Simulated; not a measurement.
LaZn:

```xyz
2
Lattice="3.7500 0.0000 0.0000 0.0000 3.7500 0.0000 0.0000 0.0000 3.7500" Properties=species:S:1:pos:R:3 pbc="T T T"
La    1.8750    1.8750    1.8750
Zn    0.0000    0.0000    0.0000
```

- Program: an electronic-structure code
- Task: single point
- Functional: PBE
- Potentials or basis: built-in PAW
- Cutoff: 420 eV (not typed: the program's choice for these potentials)
- k mesh: 7 × 7 × 7
- Occupations: fermi-dirac, width 0.05 eV
- Spin: no spin polarisation

On this cell: pressure 0.7 GPa; largest force zero by symmetry; band gap on the k mesh none (metal or under the smearing width).

The same run follows on a disturbed copy (atoms moved at random, drawn with an rms of 0.05 Å):

```
La Zn
1.0
     3.75000    0.00000    0.00000
     0.00000    3.75000    0.00000
     0.00000    0.00000    3.75000
La Zn
1 1
Direct
  0.49848 0.49861 0.49915
  0.99407 0.00485 0.99246
```

Task: What changes?

Result: The energy (extrapolated to zero smearing) moves by +0.8 meV/atom; pressure 0.7 GPa; largest force 0.087 eV/Å; band gap on the k mesh none (metal or under the smearing width).

Forces in eV/Å, atoms in the order of the input:
```
La  -0.038  0.054 -0.058
Zn   0.038 -0.054  0.058
```

Of two timed runs behind this (PBE single point; inputs of 2 atoms), the shorter took 0.84 s of wall time and the longer 11 s, on 2 threads of Arm Neoverse V1. Launch command: `dft run input.yaml --threads 2 --pin off --max-ram 5120MiB --backend cpu --events-out ev --progress --plain --runs-dir out`. The hosts were shared with other jobs. The program was a development build.
